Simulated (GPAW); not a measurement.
# Au (Fm-3m) in GPAW: settings compared

One crystal, Au, is run at these levels: PBE, C09-vdW, PBEsol+D4, optB88-vdW, mBEEF; tasks: equation of state, band structure.

Everything below comes from runs of GPAW 26.7.0. Logs are shortened: lines on timing, memory, paths and dates and some standing lists are left out, and cuts for length are marked. The log counts tension as positive stress, the text compression.

**What was measured.**

“Exploring toroidal anvil profiles for larger sample volumes above 4 Mbar”, 2024, pmc:11102561 quotes, for a bulk crystal of Au: bulk modulus 167 GPa.

The runs below are set against these values where they give the same quantity.

### Step 1. The crystal as given

Symmetry: Fm-3m, No. 225, cubic system. The conventional cell has a = 4.070 Å, b = 4.070 Å, c = 4.070 Å, α = 90.00°, β = 90.00°, γ = 90.00°. Around Au (site symmetry m-3m) lie 12 Au at 2.88 Å.

### Step 2. Equation of state, PBE

run.py

```python
from ase import Atoms
from ase.eos import EquationOfState
from ase.io import Trajectory
from ase.units import GPa
from gpaw import GPAW

atoms = Atoms(['Au'],
              cell=[[0.0, 2.035, 2.035],
                    [2.035, 0.0, 2.035],
                    [2.035, 2.035, 0.0]],
              scaled_positions=[[0.0, 0.0, 0.0]],
              pbc=True)

traj = Trajectory('eos.traj', 'w')
volumes, energies = [], []
for x in [0.94, 0.96, 0.98, 1.0, 1.02, 1.04, 1.06]:
    a = atoms.copy()
    a.set_cell(atoms.cell * x**(1 / 3), scale_atoms=True)
    calc = GPAW(mode='lcao',
                h=0.18,
                basis='szp(dzp)',
                xc='PBE',
                kpts={'size': (11, 11, 11), 'gamma': True},
                occupations={'name': 'fermi-dirac', 'width': 0.05},
                convergence={'density': 1e-05, 'energy': 1e-05},
                maxiter=150,
                txt=f'eos-{x:.2f}.txt')
    a.calc = calc
    energies.append(a.get_potential_energy(force_consistent=True))
    volumes.append(a.get_volume())
    calc.write(f'eos-{x:.2f}.gpw')
    traj.write(a)
    print(f'{x:.2f} {volumes[-1]:10.4f} A^3 {energies[-1]:14.6f} eV', flush=True)

v0, e0, B = EquationOfState(volumes, energies, eos='birchmurnaghan').fit()
print(f'V0 = {v0:.4f} A^3, E0 = {e0:.6f} eV, B0 = {B / GPa:.2f} GPa')
```

Potentials or basis: GPAW PAW data sets (gpaw-data 1.2.1), lcao:szp(dzp).

Command:

```sh
$ OMP_NUM_THREADS=1 python run.py
```

Log:

```text
__  _  _
 | _ |_)|_||  |
 |__||  | ||/\| - 26.7.0

Input parameters:
  mode=LCAO(),
  basis={'default': 'szp(dzp)'},
  convergence={'density': 1e-05, 'energy': 1e-05},
  h=0.18,
  kpts=MonkhorstPack(size=(11, 11, 11), gamma=True),
  maxiter=150,
  occupations=Occupations(name='fermi-dirac', width=0.05),
  xc=XC(name='PBE')

       Au

Atoms  # Å, Bohr magnetons
|   | symbol |        x |        y |        z |    initial magnetic moments |
|---|--------|----------|----------|----------|-----------------------------|
| 0 |     Au | 0.000000 | 0.000000 | 0.000000 | ( 0.0000,  0.0000,  0.0000) |

Unit cell  # Å
| periodic |        x |        y |        z |  lengths |    angles |
|----------|----------|----------|----------|----------|-----------|
|      yes | 0.000000 | 1.993458 | 1.993458 | 2.819175 | 60.000000 |
|      yes | 1.993458 | 0.000000 | 1.993458 | 2.819175 | 60.000000 |
|      yes | 1.993458 | 1.993458 | 0.000000 | 2.819175 | 60.000000 |

Number of symmetries: 48
Symmetry operations  # r_c * U_cc + t_c -> r_c
|    | kind |            matrix            |
|----|------|------------------------------|
|  0 |  σ   |  1, 0, 0,  1, 0,-1,  1,-1, 0 |
|  1 |  C2  |  1, 0, 0,  1,-1, 0,  1, 0,-1 |
|  2 |  E   |  1, 0, 0,  0, 1, 0,  0, 0, 1 |
|  3 |  σ   |  1, 0, 0,  0, 0, 1,  0, 1, 0 |
|  4 |  C4  |  1, 0,-1,  1, 0, 0,  1,-1, 0 |
|  5 |  S6  |  1, 0,-1,  1,-1, 0,  1, 0, 0 |
|  6 |  σ   |  1, 0,-1,  0, 1,-1,  0, 0,-1 |
|  7 |  C3  |  1, 0,-1,  0, 0,-1,  0, 1,-1 |
|  8 |  S6  |  1,-1, 0,  1, 0, 0,  1, 0,-1 |
|  9 |  C4  |  1,-1, 0,  1, 0,-1,  1, 0, 0 |
| 10 |  C3  |  1,-1, 0,  0,-1, 1,  0,-1, 0 |
| 11 |  σ   |  1,-1, 0,  0,-1, 0,  0,-1, 1 |
| 12 |  σ   |  0, 1, 0,  1, 0, 0,  0, 0, 1 |
| 13 |  C4  |  0, 1, 0,  0, 1,-1, -1, 1, 0 |
| 14 |  C3  |  0, 1, 0,  0, 0, 1,  1, 0, 0 |
| 15 |  S6  |  0, 1, 0, -1, 1, 0,  0, 1,-1 |
| 16 |  C2  |  0, 1,-1,  1, 0,-1,  0, 0,-1 |
[... 17 lines left out ...]
| 34 |  S4  |  0,-1, 0,  0,-1, 1,  1,-1, 0 |
| 35 |  C2  |  0,-1, 0, -1, 0, 0,  0, 0,-1 |
| 36 |  C2  | -1, 1, 0,  0, 1, 0,  0, 1,-1 |
| 37 |  S6  | -1, 1, 0,  0, 1,-1,  0, 1, 0 |
| 38 |  S4  | -1, 1, 0, -1, 0, 1, -1, 0, 0 |
| 39 |  C3  | -1, 1, 0, -1, 0, 0, -1, 0, 1 |
| 40 |  S6  | -1, 0, 1,  0, 0, 1,  0,-1, 1 |
| 41 |  C2  | -1, 0, 1,  0,-1, 1,  0, 0, 1 |
| 42 |  C3  | -1, 0, 1, -1, 1, 0, -1, 0, 0 |
| 43 |  S4  | -1, 0, 1, -1, 0, 0, -1, 1, 0 |
| 44 |  C2  | -1, 0, 0,  0, 0,-1,  0,-1, 0 |
| 45 |  i   | -1, 0, 0,  0,-1, 0,  0, 0,-1 |
| 46 |  σ   | -1, 0, 0, -1, 1, 0, -1, 0, 1 |
| 47 |  C2  | -1, 0, 0, -1, 0, 1, -1, 1, 0 |

BZ-sampling:
  Number of BZ points: 1331
  Number of IBZ points: 56

  Monkhorst-Pack size: [11, 11, 11]
  Monkhorst-Pack shift: [0, 0, 0]

K-points  # in reciprocal-cell coordinates
|     |                                coordinates |     weight |
|-----|--------------------------------------------|------------|
|   0 | (  0.00000000,   0.00000000,   0.00000000) | 0.00075131 |
|   1 | (  0.09090909,   0.09090909,   0.00000000) | 0.00450789 |
|   2 | (  0.09090909,   0.09090909,   0.09090909) | 0.00601052 |
|   3 | (  0.18181818,   0.09090909,   0.09090909) | 0.00901578 |
|   4 | (  0.18181818,   0.18181818,   0.00000000) | 0.00450789 |
|   5 | (  0.18181818,   0.18181818,   0.09090909) | 0.01803156 |
|   6 | (  0.18181818,   0.18181818,   0.18181818) | 0.00601052 |
|   7 | (  0.27272727,   0.18181818,   0.09090909) | 0.01803156 |
|   8 | (  0.27272727,   0.18181818,   0.18181818) | 0.01803156 |
|   9 | (  0.27272727,   0.27272727,   0.00000000) | 0.00450789 |
| ... |                                            |            |
|  55 | (  0.45454545,   0.45454545,   0.45454545) | 0.00601052 |

basis functions: 9
Spin-components: 1 (collinear spins)
Bands:           9
Projectors:      6
Spin-degeneracy: 2
Datatype:        <class 'complex'>

Parallelization:
  kpt:    1
  domain: 1
  band:   1

Density:
  Valence electrons: 11.0
  Components: 1
  Grid points: [12 12 12]
  Charge: 0.0  # |e|

Potential:
  Grid points: [12 12 12]

species:
  Au:
    name:    Gold
    Z:       79.0
    valence: 11
    core:    68
    charge:  0.0  # [|e|]
    compensation charges:
      type: gauss
      rc: 0.42  # [Å]
      lmax: 2
    cutoffs:
      filter: 2.33  # [Å]
      core: 2.81  # [Å]
    projectors
    | kind |    occ | energy [eV] | rcut [Å] |
    |------|--------|-------------|----------|
    |   6s |  1.000 |      -5.728 |    1.323 |
    |   6p |  0.000 |      -0.775 |    1.323 |
[... 45 lines left out ...]

Atoms  # Å, Bohr magnetons
|   | symbol |        x |        y |        z |    initial magnetic moments |
|---|--------|----------|----------|----------|-----------------------------|
| 0 |     Au | 0.000000 | 0.000000 | 0.000000 | ( 0.0000,  0.0000,  0.0000) |

Unit cell  # Å
| periodic |        x |        y |        z |  lengths |    angles |
|----------|----------|----------|----------|----------|-----------|
|      yes | 0.000000 | 1.993458 | 1.993458 | 2.819175 | 60.000000 |
|      yes | 1.993458 | 0.000000 | 1.993458 | 2.819175 | 60.000000 |
|      yes | 1.993458 | 1.993458 | 0.000000 | 2.819175 | 60.000000 |

Number of symmetries: 48
Symmetry operations  # r_c * U_cc + t_c -> r_c
|    | kind |            matrix            |
|----|------|------------------------------|
|  0 |  σ   |  1, 0, 0,  1, 0,-1,  1,-1, 0 |
|  1 |  C2  |  1, 0, 0,  1,-1, 0,  1, 0,-1 |
|  2 |  E   |  1, 0, 0,  0, 1, 0,  0, 0, 1 |
|  3 |  σ   |  1, 0, 0,  0, 0, 1,  0, 1, 0 |
|  4 |  C4  |  1, 0,-1,  1, 0, 0,  1,-1, 0 |
|  5 |  S6  |  1, 0,-1,  1,-1, 0,  1, 0, 0 |
|  6 |  σ   |  1, 0,-1,  0, 1,-1,  0, 0,-1 |
|  7 |  C3  |  1, 0,-1,  0, 0,-1,  0, 1,-1 |
|  8 |  S6  |  1,-1, 0,  1, 0, 0,  1, 0,-1 |
|  9 |  C4  |  1,-1, 0,  1, 0,-1,  1, 0, 0 |
| 10 |  C3  |  1,-1, 0,  0,-1, 1,  0,-1, 0 |
| 11 |  σ   |  1,-1, 0,  0,-1, 0,  0,-1, 1 |
| 12 |  σ   |  0, 1, 0,  1, 0, 0,  0, 0, 1 |
| 13 |  C4  |  0, 1, 0,  0, 1,-1, -1, 1, 0 |
| 14 |  C3  |  0, 1, 0,  0, 0, 1,  1, 0, 0 |
| 15 |  S6  |  0, 1, 0, -1, 1, 0,  0, 1,-1 |
| 16 |  C2  |  0, 1,-1,  1, 0,-1,  0, 0,-1 |
[... 17 lines left out ...]
| 34 |  S4  |  0,-1, 0,  0,-1, 1,  1,-1, 0 |
| 35 |  C2  |  0,-1, 0, -1, 0, 0,  0, 0,-1 |
| 36 |  C2  | -1, 1, 0,  0, 1, 0,  0, 1,-1 |
| 37 |  S6  | -1, 1, 0,  0, 1,-1,  0, 1, 0 |
| 38 |  S4  | -1, 1, 0, -1, 0, 1, -1, 0, 0 |
| 39 |  C3  | -1, 1, 0, -1, 0, 0, -1, 0, 1 |
| 40 |  S6  | -1, 0, 1,  0, 0, 1,  0,-1, 1 |
| 41 |  C2  | -1, 0, 1,  0,-1, 1,  0, 0, 1 |
| 42 |  C3  | -1, 0, 1, -1, 1, 0, -1, 0, 0 |
| 43 |  S4  | -1, 0, 1, -1, 0, 0, -1, 1, 0 |
| 44 |  C2  | -1, 0, 0,  0, 0,-1,  0,-1, 0 |
| 45 |  i   | -1, 0, 0,  0,-1, 0,  0, 0,-1 |
| 46 |  σ   | -1, 0, 0, -1, 1, 0, -1, 0, 1 |
| 47 |  C2  | -1, 0, 0, -1, 0, 1, -1, 1, 0 |

BZ-sampling:
  Number of BZ points: 1331
  Number of IBZ points: 56

  Monkhorst-Pack size: [11, 11, 11]
  Monkhorst-Pack shift: [0, 0, 0]

K-points  # in reciprocal-cell coordinates
|     |                                coordinates |     weight |
|-----|--------------------------------------------|------------|
|   0 | (  0.00000000,   0.00000000,   0.00000000) | 0.00075131 |
|   1 | (  0.09090909,   0.09090909,   0.00000000) | 0.00450789 |
|   2 | (  0.09090909,   0.09090909,   0.09090909) | 0.00601052 |
|   3 | (  0.18181818,   0.09090909,   0.09090909) | 0.00901578 |
|   4 | (  0.18181818,   0.18181818,   0.00000000) | 0.00450789 |
|   5 | (  0.18181818,   0.18181818,   0.09090909) | 0.01803156 |
|   6 | (  0.18181818,   0.18181818,   0.18181818) | 0.00601052 |
|   7 | (  0.27272727,   0.18181818,   0.09090909) | 0.01803156 |
|   8 | (  0.27272727,   0.18181818,   0.18181818) | 0.01803156 |
|   9 | (  0.27272727,   0.27272727,   0.00000000) | 0.00450789 |
| ... |                                            |            |
|  55 | (  0.45454545,   0.45454545,   0.45454545) | 0.00601052 |

basis functions: 9
Spin-components: 1 (collinear spins)
Bands:           9
Projectors:      6
Spin-degeneracy: 2
Datatype:        <class 'complex'>

Parallelization:
  kpt:    1
  domain: 1
  band:   1

Density:
  Valence electrons: 11.0
  Components: 1
  Grid points: [12 12 12]
  Charge: 0.0  # |e|

Potential:
  Grid points: [12 12 12]

species:
  Au:
    name:    Gold
    Z:       79.0
    valence: 11
    core:    68
    charge:  0.0  # [|e|]
    compensation charges:
      type: gauss
      rc: 0.42  # [Å]
      lmax: 2
    cutoffs:
      filter: 2.33  # [Å]
      core: 2.81  # [Å]
    projectors
    | kind |    occ | energy [eV] | rcut [Å] |
    |------|--------|-------------|----------|
    |   6s |  1.000 |      -5.728 |    1.323 |
    |   6p |  0.000 |      -0.775 |    1.323 |
    |   5d | 10.000 |      -6.891 |    1.323 |
    |    s |        |      21.484 |    1.323 |
    |    p |        |      26.436 |    1.323 |
    |    d |        |      20.321 |    1.323 |

    LCAO basis set for Au:
      Name: szp(dzp)
      File: <dir>
      Number of radial functions: 3
      Number of spherical harmonics: 9
        l=0, rc=8.5938 Bohr: 6s-sz confined orbital
        l=2, rc=5.9219 Bohr: 5d-sz confined orbital
        l=1, rc=8.5938 Bohr: p-type Gaussian polarization
      Number of RI-basis functions 0

Reference energy: -516598.271109  # eV

eigensolver:
  <gpaw.new.lcao.eigensolver.LCAOEigensolver object>
density mixing:
  MSR1-Mixer
  Pratt-step length: 0.05
  Maximum mixing coefficient: 0.75
  Old densities: 10
  SVD Regularization: 0.005
  Good broyden scale: 1.0
  Trust region scale: 1.0
  Backstep threshold: 4.0
  History deletion threshold: 6.0
  Fourier metric: weight=20.0, sigma=0.015

occupation numbers:
  Fermi-Dirac:
    width: 0.0500  # eV

FastPoissonSolver using
    Stencil: 12*3+1=37 point O(h^6) finite-difference Laplacian
    FFT axes: [np.int64(0), np.int64(1), np.int64(2)]
    FST axes: []

xc functional:
  name: PBE with 2 nearest neighbor stencil
interpolation: tri-quintic # 5. degree polynomial

convergence criteria:
- Maximum integral of absolute [dens]ity change: 1e-05 electrons / valence electron
- Maximum [total energy] change in last 3 cyles: 1e-05 eV / valence electron
- Maximum integral of absolute [eigenst]ate change: 4e-08 eV^2 / valence electron
maximum number of iterations: 150

SCF iterations
|iter     | |      energy | eigst |  dens |
|---------|-|-------------|-------|-------|
|iter:   1| |   -2.040464 |      c|       |
|iter:   2| |   -2.030585 |      c| -1.57 |
|iter:   3| |   -1.956743 |      c| -1.59 |
|iter:   4| |   -1.951144 |      c| -2.22 |
|iter:   5| |   -1.951002 |      c| -3.23 |
|iter:   6| |   -1.950974 |      c| -3.63 |
|iter:   7| |   -1.950974c|      c| -6.75c|

Converged in 7 steps
Energy contributions relative to reference atoms: (reference = -516598.271109)

Energy contributions:
  Kinetic:          55.276806
  Coulomb:         -50.568958
  Zero:              0.138334
  External:          0.000000
  Xc:               -6.796494
  Entropy:          -0.001326
  Spinorbit:         0.000000
  ----------------------------
  Free energy:      -1.951637
  Extrapolated:     -1.950974

dipole moment: (-13.546409, -13.546409, -13.546409)  # |e|*Ang

Fermi level: 12.548
Eigenvalues  # (at kpt = [0.000, 0.000, 0.000])
| band index |      eig [eV] | occ [0-2] |
|------------|---------------|-----------|
|          0 |         0.741 |     2.000 |
|          1 |         6.845 |     2.000 |
|          2 |         6.846 |     2.000 |
|          3 |         6.846 |     2.000 |
|          4 |         8.648 |     2.000 |
|          5 |         8.648 |     2.000 |
|          6 |        41.371 |     0.000 |
|          7 |        41.371 |     0.000 |
|          8 |        41.371 |     0.000 |

No gap
No difference between direct/indirect transitions
# Writing to eos-0.94.gpw (mode='')
```

It took 69 s on 1 thread of Arm Neoverse V2, shared host; peak memory 0.18 GiB.

The run converged, but some of its settings lie outside the range that counts as converged, so its numbers aren't taken as properties of the crystal.

What came out:

| Item | Value |
| --- | --- |
| Equilibrium volume | 18.52 Å³/atom (rough: see the caveat) |
| Bulk modulus | 138 GPa (rough) |

Caveat: with this Au data set, volumes or pressures lay over 1.5 % or 2 GPa off other programs in two to four cells of ten; the real-space grid adds noise to forces; the minimum lies near or beyond the end of the volumes run; the basis of atomic orbitals isn't converged, which shifts pressures, moduli and gaps.

### Step 3. Band structure, C09-vdW, spin-orbit coupling, no magnetisation

run.py

```python
import numpy as np
from ase import Atoms
from ase.dft.bandgap import bandgap
from ase.io import write
from gpaw import GPAW, PW
from gpaw.spinorbit import soc_eigenstates

atoms = Atoms(['Au'],
              cell=[[0.0, 2.035, 2.035],
                    [2.035, 0.0, 2.035],
                    [2.035, 2.035, 0.0]],
              scaled_positions=[[0.0, 0.0, 0.0]],
              pbc=True)

calc = GPAW(mode=PW(600),
            xc={'name': 'C09-vdW', 'backend': 'libvdwxc'},
            kpts={'size': (11, 11, 11), 'gamma': True},
            occupations={'name': 'fermi-dirac', 'width': 0.05},
            nbands=14,
            convergence={'density': 1e-05, 'energy': 1e-05},
            maxiter=150,
            txt='gpaw.txt')
atoms.calc = calc
energy = atoms.get_potential_energy()
forces = atoms.get_forces()
calc.write('gs.gpw')
write('result.traj', atoms)
print(f'Energy: {energy:.6f} eV')
print('Forces (eV/A):')
print(forces.round(4))
print('Fermi level:', round(calc.get_fermi_level(), 4), 'eV')
print(f'Gap: {bandgap(calc)[0]:.4f} eV, direct: {bandgap(calc, direct=True)[0]:.4f} eV')

path = atoms.cell.bandpath('GXWKGLUWLK,UX', npoints=60, eps=1e-4)
bs_calc = calc.fixed_density(kpts=path, symmetry='off', nbands=21,
                             convergence={'bands': 'CBM+6.0', 'eigenstates': 1e-6}, txt='bands.txt')
bs = bs_calc.band_structure()
bs.write('bs.json')
print(f'Gap on the path: {bandgap(bs_calc)[0]:.4f} eV')

soc = soc_eigenstates(bs_calc, theta=0, phi=0)
np.savetxt('soc_bands.dat', soc.eigenvalues(), fmt='%.4f')
mesh = soc_eigenstates('gs.gpw', theta=0, phi=0)
np.savetxt('soc_mesh.dat', mesh.eigenvalues(), fmt='%.4f')
print('Fermi level with spin-orbit coupling:', round(mesh.fermi_level, 4), 'eV')
```

Potentials or basis: GPAW PAW data sets (gpaw-data 1.2.1), pw.

Command:

```sh
$ OMP_NUM_THREADS=1 python run.py
```

Wall time 16 s (1 thread of Arm Neoverse V2, shared host); peak memory 0.22 GiB.

The run converged. Its results:

* Free energy: 110.9129 eV
* Band gap along the path: none (metal or under the smearing width)

Levels at the corners of the path, in eV from the Fermi level:
| point | band 7 | band 8 | band 9 | band 10 | band 11 | band 12 | band 13 | band 14 |
| --- | --- | --- | --- | --- | --- | --- | --- | --- |
| Γ | -4.22 | -4.22 | -3.00 | -3.00 | -3.00 | -3.00 | 15.86 | 15.86 |
| X | -2.13 | -2.13 | -1.03 | -1.03 | 0.65 | 0.65 | 5.90 | 5.90 |
| W | -3.23 | -3.23 | -1.65 | -1.65 | 4.87 | 4.87 | 5.32 | 5.32 |
| K | -3.02 | -3.02 | -1.94 | -1.94 | 3.78 | 3.78 | 4.65 | 4.65 |
| Γ | -4.22 | -4.22 | -3.00 | -3.00 | -3.00 | -3.00 | 15.86 | 15.86 |
| L | -2.39 | -2.39 | -1.63 | -1.63 | -1.25 | -1.25 | 3.19 | 3.19 |
| U | -3.02 | -3.02 | -1.94 | -1.94 | 3.78 | 3.78 | 4.65 | 4.65 |
| W | -3.23 | -3.23 | -1.65 | -1.65 | 4.87 | 4.87 | 5.32 | 5.32 |
| L | -2.39 | -2.39 | -1.63 | -1.63 | -1.25 | -1.25 | 3.19 | 3.19 |
| K | -3.02 | -3.02 | -1.94 | -1.94 | 3.78 | 3.78 | 4.65 | 4.65 |
| U | -3.02 | -3.02 | -1.94 | -1.94 | 3.78 | 3.78 | 4.65 | 4.65 |
| X | -2.13 | -2.13 | -1.03 | -1.03 | 0.65 | 0.65 | 5.90 | 5.90 |

Caveat: spin-orbit coupling was added after a scalar SCF, so levels and gaps hold it while energy, forces, pressure and moments don't; this program's spin-orbit splittings come out too wide for heavy elements; the PAW data sets were made with another functional, which shifts forces and pressure a little.

(Continued in part 2 of 2.)
